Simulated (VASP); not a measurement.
Crystal: ScF3.

```
CELL_PARAMETERS angstrom
4.01245 0.00000 0.00000
0.00000 4.01245 0.00000
0.00000 0.00000 4.01245
ATOMIC_POSITIONS crystal
Sc 0.00000 0.00000 0.00000
F 0.00000 0.00000 0.50000
F 0.00000 0.50000 0.00000
F 0.50000 0.00000 0.00000
```

- Program: VASP 6.6.1
- Task: relaxation of cell and atoms
- Functional: PBE
- Dispersion: TS
- Potentials or basis: VASP PAW PBE potentials, release 64 (Sc_sv, F)
- Cutoff: 600 eV
- k mesh: 7 × 7 × 7
- Occupations: fermi-dirac, width 0.05 eV
- Spin: no spin polarisation

At the start: pressure 3.4 GPa; volume 16.15 Å³/atom.

Problem. How do energy, volume and symmetry change on relaxing?

Solution. Over 3 steps the energy falls by 6.2 meV/atom and the volume is 16.74 Å³/atom (+3.7 %); space group Pm-3m (No. 221, to 0.05 Å).

Step by step:
```csv
step,energy change (eV),largest force (eV/Å),pressure (GPa),volume (Å³)
1,0.0000,0.0000,3.43,64.60
2,-0.0211,0.0000,-1.19,67.89
3,-0.0246,0.0000,-0.04,66.96
```

Final structure:
```xyz
4
Lattice="4.0607 0.0000 0.0000 0.0000 4.0607 0.0000 0.0000 0.0000 4.0607" Properties=species:S:1:pos:R:3 pbc="T T T"
Sc    0.0000    0.0000    0.0000
F     0.0000    0.0000    2.0304
F     0.0000    2.0304    0.0000
F     2.0304    0.0000    0.0000
```

Time and hardware: the VASP run behind this (4 atoms in its input) needed 64 s of wall time on one MPI rank of Intel Xeon Platinum 8488C (Sapphire Rapids). Command: `mpirun -np 1 vasp_std > vasp.out`. The host was shared with other jobs.
